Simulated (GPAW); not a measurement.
# Sb (Im-3m) in GPAW: a series of runs, part 2 of 2

GPAW 26.7.0.

### 3 Band structure, PBEsol

run.py

```python
from ase import Atoms
from ase.dft.bandgap import bandgap
from ase.io import write
from ase.units import GPa
from gpaw import GPAW, PW, setup_paths

setup_paths.insert(0, '.')

atoms = Atoms(['Sb'],
              cell=[[-1.8713408863, 1.8713408863, 1.8713408863],
                    [1.8713408863, -1.8713408863, 1.8713408863],
                    [1.8713408863, 1.8713408863, -1.8713408863]],
              scaled_positions=[[0.0, 0.0, 0.0]],
              pbc=True)

calc = GPAW(mode=PW(600),
            xc='PBEsol',
            kpts={'size': (10, 10, 10), 'gamma': True},
            occupations={'name': 'fermi-dirac', 'width': 0.05},
            nbands=15,
            convergence={'density': 1e-05, 'energy': 1e-05},
            maxiter=150,
            txt='gpaw.txt')
atoms.calc = calc
energy = atoms.get_potential_energy()
forces = atoms.get_forces()
stress = atoms.get_stress()
calc.write('gs.gpw')
write('result.traj', atoms)
print(f'Energy: {energy:.6f} eV')
print('Forces (eV/A):')
print(forces.round(4))
print('Stress (GPa):', (stress / GPa).round(3))
print('Fermi level:', round(calc.get_fermi_level(), 4), 'eV')
print(f'Gap: {bandgap(calc)[0]:.4f} eV, direct: {bandgap(calc, direct=True)[0]:.4f} eV')

path = atoms.cell.bandpath('GHNGPH,PN', npoints=80, eps=1e-4)
bs_calc = calc.fixed_density(kpts=path, symmetry='off', nbands=24,
                             convergence={'bands': 'CBM+6.0', 'eigenstates': 1e-6}, txt='bands.txt')
bs = bs_calc.band_structure()
bs.write('bs.json')
print(f'Gap on the path: {bandgap(bs_calc)[0]:.4f} eV')
```

Potentials or basis: PAW data sets generated in the run's folder for this functional, pw.

On the command line:

```bash
$ gpaw-setup -f PBEsol Sb
$ OMP_NUM_THREADS=1 python run.py
```

Results (log left out):

```yaml
Free_energy: -4.6468 eV
Pressure: -0.4 GPa
Band_gap_along_the_path: none (metal or under the smearing width)
```

Levels at the corners of the path, in eV from the Fermi level:
```
point  band 5  band 6  band 7  band 8  band 9  band 10
    Γ  -29.08  -13.03    5.69    5.69    5.69    11.42
    H  -29.04   -5.46   -2.04   -2.04   -2.04     2.94
    N  -29.03   -8.82   -5.74    1.76    3.82     6.62
    Γ  -29.08  -13.03    5.69    5.69    5.69    11.42
    P  -29.08   -7.79   -2.85   -2.85   -2.85    16.15
    H  -29.04   -5.46   -2.04   -2.04   -2.04     2.94
    P  -29.08   -7.79   -2.85   -2.85   -2.85    16.15
    N  -29.03   -8.82   -5.74    1.76    3.82     6.62
```

Caveat: spin-orbit coupling is left out, which moves the levels of the heavy elements.

### 4 Band structure, PBEsol, spin-orbit coupling, no magnetisation

Edit run.py of step 3 so:

```diff
@@ -1 +1,2 @@
+import numpy as np
 from ase import Atoms
@@ -5,2 +6,3 @@
 from gpaw import GPAW, PW, setup_paths
+from gpaw.spinorbit import soc_eigenstates
 
@@ -42 +44,7 @@
 print(f'Gap on the path: {bandgap(bs_calc)[0]:.4f} eV')
+
+soc = soc_eigenstates(bs_calc, theta=90, phi=0)
+np.savetxt('soc_bands.dat', soc.eigenvalues(), fmt='%.4f')
+mesh = soc_eigenstates('gs.gpw', theta=90, phi=0)
+np.savetxt('soc_mesh.dat', mesh.eigenvalues(), fmt='%.4f')
+print('Fermi level with spin-orbit coupling:', round(mesh.fermi_level, 4), 'eV')
```

Potentials or basis: PAW data sets generated in the run's folder for this functional, pw.

On the command line:

```bash
$ gpaw-setup -f PBEsol Sb
$ OMP_NUM_THREADS=1 python run.py
```

gpaw.txt:

```text
__  _  _
 | _ |_)|_||  |
 |__||  | ||/\| - 26.7.0

Input parameters:
  mode=PW(ecut=600.0),
  convergence={'density': 1e-05, 'energy': 1e-05},
  kpts=MonkhorstPack(size=(10, 10, 10), gamma=True),
  maxiter=150,
  nbands=15,
  occupations=Occupations(name='fermi-dirac', width=0.05),
  xc=XC(name='PBEsol')

Diagonalizing LCAO Hamiltonian
Converting LCAO to pw mode

       Sb

Atoms  # Å, Bohr magnetons
|   | symbol |        x |        y |        z |    initial magnetic moments |
|---|--------|----------|----------|----------|-----------------------------|
| 0 |     Sb | 0.000000 | 0.000000 | 0.000000 | ( 0.0000,  0.0000,  0.0000) |

Unit cell  # Å
| periodic |         x |         y |         z |  lengths |     angles |
|----------|-----------|-----------|-----------|----------|------------|
|      yes | -1.871341 |  1.871341 |  1.871341 | 3.241257 | 109.471221 |
|      yes |  1.871341 | -1.871341 |  1.871341 | 3.241257 | 109.471221 |
|      yes |  1.871341 |  1.871341 | -1.871341 | 3.241257 | 109.471221 |

Number of symmetries: 48
Symmetry operations  # r_c * U_cc + t_c -> r_c
|    | kind |            matrix            |
|----|------|------------------------------|
|  0 |  σ   |  1, 1, 1,  0, 0,-1,  0,-1, 0 |
|  1 |  C4  |  1, 1, 1,  0, 0,-1, -1, 0, 0 |
|  2 |  C2  |  1, 1, 1,  0,-1, 0,  0, 0,-1 |
|  3 |  S6  |  1, 1, 1,  0,-1, 0, -1, 0, 0 |
|  4 |  S6  |  1, 1, 1, -1, 0, 0,  0, 0,-1 |
|  5 |  C4  |  1, 1, 1, -1, 0, 0,  0,-1, 0 |
|  6 |  E   |  1, 0, 0,  0, 1, 0,  0, 0, 1 |
|  7 |  σ   |  1, 0, 0,  0, 1, 0, -1,-1,-1 |
[... 144 lines left out ...]
- Maximum [total energy] change in last 3 cyles: 1e-05 eV / valence electron
- Maximum integral of absolute [eigenst]ate change: 4e-08 eV^2 / valence electron
maximum number of iterations: 150

SCF iterations
|iter     | |      energy | eigst |  dens |
|---------|-|-------------|-------|-------|
|iter:   1| |   -4.647410 | +0.22 |       |
|iter:   2| |   -4.648915 | -2.15 | -1.83 |
|iter:   3| |   -4.642102 | -2.81 | -1.85 |
|iter:   4| |   -4.642306 | -4.22 | -2.45 |
|iter:   5| |   -4.642347 | -5.32 | -2.99 |
|iter:   6| |   -4.642348c| -6.68 | -3.81 |
|iter:   7| |   -4.642348c| -8.15c| -4.75 |
|iter:   8| |   -4.642348c| -7.91c| -5.18c|

Converged in 8 steps
Energy contributions relative to reference atoms: (reference = -176204.783462)

Energy contributions:
  Kinetic:          -0.536795
  Coulomb:           0.199967
  Zero:              0.162754
  External:          0.000000
  Xc:               -4.463780
  Entropy:          -0.008990
  Spinorbit:         0.000000
  ----------------------------
  Free energy:      -4.646843
  Extrapolated:     -4.642348

dipole moment: (-6.782918, -6.782918, -6.782918)  # |e|*Ang

Fermi level: 8.239
Eigenvalues  # (at kpt = [0.000, 0.000, 0.000])
| band index |      eig [eV] | occ [0-2] |
|------------|---------------|-----------|
|          0 |       -20.915 |     2.000 |
|          1 |       -20.915 |     2.000 |
|          2 |       -20.915 |     2.000 |
|          3 |       -20.838 |     2.000 |
|          4 |       -20.838 |     2.000 |
|          5 |        -4.792 |     2.000 |
|          6 |        13.931 |     0.000 |
|          7 |        13.931 |     0.000 |
|          8 |        13.931 |     0.000 |
|          9 |        19.664 |     0.000 |
|         10 |        19.664 |     0.000 |
|         11 |        19.664 |     0.000 |
|         12 |        20.142 |     0.000 |
|         13 |        20.142 |     0.000 |
|         14 |        20.152 |     0.000 |

No gap
No difference between direct/indirect transitions

Forces  # eV/Ang
|       x |       y |       z |
|---------|---------|---------|
| 0.00000 | 0.00000 | 0.00000 |  # Sb   0

Stress tensor  # eV/Ang^3
|         x |         y |         z |
|-----------|-----------|-----------|
|  0.002302 | -0.000000 | -0.000000 |
| -0.000000 |  0.002302 | -0.000000 |
| -0.000000 | -0.000000 |  0.002302 |

# Writing to gs.gpw (mode='')
```

stdout:

```text
Energy: -4.642348 eV
Forces (eV/A):
[[0. 0. 0.]]
Stress (GPa): [ 0.369  0.369  0.369 -0.    -0.    -0.   ]
Fermi level: 8.2391 eV
Gap: 0.0000 eV, direct: 0.0000 eV
Gap on the path: 0.0000 eV
Fermi level with spin-orbit coupling: 8.2484 eV
```

bands.txt:

```text
Diagonalizing LCAO Hamiltonian
Converting LCAO to pw mode
convergence criteria:
- Maximum integral of absolute [eigenst]ate change: 1e-06 eV^2 / valence electron
maximum number of iterations: 150

SCF iterations
|iter     | |      energy | eigst |  dens |
|---------|-|-------------|-------|-------|
|iter:   1| |             | +0.14 |       |
[... 85 lines left out ...]
         [ 0.19444444,  0.19444444,  0.30555556],
         [ 0.16666667,  0.16666667,  0.33333333],
         [ 0.13888889,  0.13888889,  0.36111111],
         [ 0.11111111,  0.11111111,  0.38888889],
         [ 0.08333333,  0.08333333,  0.41666667],
         [ 0.05555556,  0.05555556,  0.44444444],
         [ 0.02777778,  0.02777778,  0.47222222],
         [ 0.        ,  0.        ,  0.5       ]])),
  maxiter=150,
  nbands=24,
  occupations=Occupations(name='fermi-dirac', width=0.05),
  symmetry=Symmetry(point_group=False, time_reversal=False),
  xc=XC(name='PBEsol')
```

Results:

| Item | Value |
| --- | --- |
| Free energy | -4.6468 eV |
| Pressure | -0.4 GPa |
| Band gap along the path | none (metal or under the smearing width) |

Levels at the corners of the path, in eV from the Fermi level:
```
point  band 13  band 14  band 15  band 16  band 17  band 18  band 19  band 20
    Γ     4.70     4.70     6.17     6.17     6.17     6.17    11.38    11.38
    H    -2.57    -2.57    -1.80    -1.80    -1.80    -1.80     2.93     2.93
    N    -5.77    -5.77     1.69     1.69     3.86     3.86     6.61     6.61
    Γ     4.70     4.70     6.17     6.17     6.17     6.17    11.38    11.38
    P    -3.24    -3.24    -2.68    -2.68    -2.68    -2.68    15.46    15.46
    H    -2.57    -2.57    -1.80    -1.80    -1.80    -1.80     2.93     2.93
    P    -3.24    -3.24    -2.68    -2.68    -2.68    -2.68    15.46    15.46
    N    -5.77    -5.77     1.69     1.69     3.86     3.86     6.61     6.61
```

Caveat: spin-orbit coupling was added after a scalar SCF, so levels and gaps hold it while energy, forces, pressure and moments don't; this program's spin-orbit splittings come out too wide for heavy elements.

### 5 Summary

| task | level | potentials or basis | spin | band path | band points | spin axis theta (degrees) | spin axis phi (degrees) | soc after scf | pressure (GPa) |
| --- | --- | --- | --- | --- | --- | --- | --- | --- | --- |
| equation of state | r2SCAN | GPAW PAW data sets (gpaw-data 1.2.1), pw | off | - | - | - | - | - | - |
| band structure | PBEsol | PAW data sets generated in the run's folder for this functional, pw | off | GHNGPH,PN | 80 | - | - | - | -0.4 |
| band structure | PBEsol | PAW data sets generated in the run's folder for this functional, pw | SOC, no magnetisation | GHNGPH,PN | 80 | 90 | 0 | second variation | -0.4 |

Alike in all rows: cell as given; k mesh 10 × 10 × 10; cutoff (eV) 600; smearing fermi-dirac 0.05 eV.

Caveats: the PAW data sets were made with another functional, which shifts forces and pressure a little (some runs); spin-orbit coupling is left out, which moves the levels of the heavy elements (some runs); spin-orbit coupling was added after a scalar SCF, so levels and gaps hold it while energy, forces, pressure and moments don't (some runs); this program's spin-orbit splittings come out too wide for heavy elements (some runs).

Total energies depend on the potentials used, so only differences within one code and one set of settings carry meaning.
